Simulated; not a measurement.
How much does the functional matter for the cell of CaGaN?

The starting cell is an entry of the Crystallography Open Database (1974):

```
CELL_PARAMETERS angstrom
3.57000 0.00000 0.00000
0.00000 3.57000 0.00000
0.00000 0.00000 7.55800
ATOMIC_POSITIONS crystal
Ca 0.00000 0.50000 0.65030
Ca 0.50000 0.00000 0.34970
Ga 0.00000 0.50000 0.08390
Ga 0.50000 0.00000 0.91610
N 0.00000 0.50000 0.33000
N 0.50000 0.00000 0.67000
```

Atoms and cell were relaxed at zero pressure with plane-wave PAW DFT (one set of PAW datasets, made under PBE, for all functionals; 420 eV; 9×9×4 Γ-centred mesh, fermi-dirac occupations of width 0.100 eV; no spin polarisation, no spin-orbit coupling, no dispersion correction), keeping the symmetry (P4/nmm, No. 129).

Question: What cells and energies do LDA, PBEsol, PBE give?

Answer: The relaxed conventional cells:

| functional | a (Å) | c (Å) | volume (Å³/atom) | formation energy (eV/atom) |
| --- | --- | --- | --- | --- |
| LDA | 3.488 | 7.377 | 14.96 | -0.959 |
| PBEsol | 3.533 | 7.466 | 15.53 | -0.801 |
| PBE | 3.593 | 7.559 | 16.26 | -0.706 |
| the entry | 3.570 | 7.558 | 16.05 | – |

LDA gives the smallest volume and PBE the largest, 8.7 % more, the usual order, since LDA overbinds and PBE's gradient terms loosen the lattice. Against the entry's volume: LDA -6.8 %, PBEsol -3.2 %, PBE +1.3 %; PBE comes nearest. The formation energies span 0.25 eV an atom, lowest under LDA.

Caveats: each relaxation keeps the start's symmetry, so a distorted cell may lie lower; computed cells are at 0 K with fixed nuclei, while the entry holds thermal expansion, often some tenths of a per cent in volume and more in soft crystals; formation energies are at zero smearing against the elements' usual phases under the same functional, gases as free molecules, uncorrected.

Run times: 4 timed runs behind this (inputs of 6 atoms) needed 34 to 40 s of wall time each, on 2 threads of Intel Xeon Platinum 8375C (Ice Lake). Launch command: `dft run input.yaml --threads 2 --pin off --max-ram 5632MiB --backend cpu --events-out ev --progress --plain --runs-dir out`. The hosts were shared, so the times are rough. The program was a development build.
